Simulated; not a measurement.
**Relaxing Ba2NiWO6**

The calculation used an electronic-structure code, DFT PBE, scalar-relativistic, plane waves, PAW. Cutoff 420 eV, Γ-centred k mesh, Gaussian smearing, collinear spin, first started from parallel moments.

A relaxed cell is given with its space group left out.

```
CELL_PARAMETERS angstrom
0.00000 4.06423 4.06423
4.06423 0.00000 4.06423
4.06423 4.06423 0.00000
ATOMIC_POSITIONS crystal
Ba 0.25000 0.25000 0.25000
Ba 0.75000 0.75000 0.75000
Ni 0.50000 0.50000 0.50000
W 0.00000 0.00000 0.00000
O 0.76089 0.23911 0.23911
O 0.23911 0.76089 0.23911
O 0.23911 0.76089 0.76089
O 0.76089 0.23911 0.76089
O 0.23911 0.23911 0.76089
O 0.76089 0.76089 0.23911
```

Energies over the elements count from the elements' standard structures at the same level (O₂ as a molecule), with no empirical corrections.

Task: What space group does it have?

Result: Fm-3m (No. 225). Conventional cell: a = 8.128 Å. Around Ba lie 12 O at 2.88 Å; around Ni lie 6 O at 2.12 Å; around W lie 6 O at 1.94 Å; around O lie 1 W at 1.94 Å and 1 Ni at 2.12 Å.

Task: How far does it lie from the elements in energy?

Result: -2.294 eV/atom.

Task: Is it a metal?

Result: No, the gap on the 6×6×6 mesh is 1.14 eV.

Task: What net moment does it keep?

Result: 0.20 μB per atom, with site moments up to 1.60 μB.

The final run used a 6×6×6 mesh on its 10-atom cell and 0.02 eV smearing. Spin–orbit coupling is left out.

Cost: 3 runs of about 2.2 core-minutes in all, on Arm Neoverse V2 (shared hosts).